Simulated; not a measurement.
Starting structure, (100) slab as cut from the bulk (TiSi, Cmmm (No. 65), (1 0 0) face):

```
CELL_PARAMETERS angstrom
4.22372 0.00000 0.00000
0.00000 7.62773 0.00000
0.00000 0.00000 25.88901
ATOMIC_POSITIONS crystal
Ti 0.94925 0.50000 0.28970
Ti 0.94925 0.00000 0.28970
Si 0.44925 0.75000 0.28970
Si 0.44925 0.25000 0.28970
Ti 0.44925 0.50000 0.35980
Ti 0.44925 0.00000 0.35980
Si 0.94925 0.25000 0.35980
Si 0.94925 0.75000 0.35980
Ti 0.94925 0.50000 0.42990
Ti 0.94925 0.00000 0.42990
Si 0.44925 0.75000 0.42990
Si 0.44925 0.25000 0.42990
Ti 0.44925 0.50000 0.50000
Ti 0.44925 0.00000 0.50000
Si 0.94925 0.25000 0.50000
Si 0.94925 0.75000 0.50000
Ti 0.94925 0.50000 0.57010
Ti 0.94925 0.00000 0.57010
Si 0.44925 0.75000 0.57010
Si 0.44925 0.25000 0.57010
Ti 0.44925 0.50000 0.64020
Ti 0.44925 0.00000 0.64020
Si 0.94925 0.25000 0.64020
Si 0.94925 0.75000 0.64020
Ti 0.94925 0.50000 0.71030
Ti 0.94925 0.00000 0.71030
Si 0.44925 0.75000 0.71030
Si 0.44925 0.25000 0.71030
```

Theory: DFT PBE, scalar-relativistic, plane waves, PAW. Plane waves to 420 eV, a k mesh through Γ of 8×5×1 on the computed 28-atom cell and Gaussian smearing (0.10 eV); no spin polarisation. The cell repeats along c with a dipole correction in the vacuum.

All atoms are free. The cell is fixed. Force threshold 0.02 eV/Å.

```json
{"step": "1", "E − E_final (eV)": "0.138", "largest force (eV/Å)": "0.688"}
{"step": "2", "E − E_final (eV)": "0.014", "largest force (eV/Å)": "0.194"}
{"step": "3", "E − E_final (eV)": "0.001", "largest force (eV/Å)": "0.043"}
{"step": "4", "E − E_final (eV)": "0.000", "largest force (eV/Å)": "0.014"}
```

Question: What is the final structure?

Answer:
```
CELL_PARAMETERS angstrom
4.22372 0.00000 0.00000
0.00000 7.62773 0.00000
0.00000 0.00000 25.88901
ATOMIC_POSITIONS crystal
Ti 0.94925 0.50000 0.28874
Ti 0.94925 0.00000 0.28874
Si 0.44925 0.75000 0.28851
Si 0.44925 0.25000 0.28851
Ti 0.44925 0.50000 0.36129
Ti 0.44925 0.00000 0.36129
Si 0.94925 0.25000 0.35690
Si 0.94925 0.75000 0.35690
Ti 0.94925 0.50000 0.42890
Ti 0.94925 0.00000 0.42890
Si 0.44925 0.75000 0.42971
Si 0.44925 0.25000 0.42971
Ti 0.44925 0.50000 0.50000
Ti 0.44925 0.00000 0.50000
Si 0.94925 0.25000 0.50000
Si 0.94925 0.75000 0.50000
Ti 0.94925 0.50000 0.57110
Ti 0.94925 0.00000 0.57110
Si 0.44925 0.75000 0.57029
Si 0.44925 0.25000 0.57029
Ti 0.44925 0.50000 0.63871
Ti 0.44925 0.00000 0.63871
Si 0.94925 0.25000 0.64310
Si 0.94925 0.75000 0.64310
Ti 0.94925 0.50000 0.71126
Ti 0.94925 0.00000 0.71126
Si 0.44925 0.75000 0.71149
Si 0.44925 0.25000 0.71149
```

Cost: 1 run of about 24 core-minutes, on Arm Neoverse V2 (shared hosts).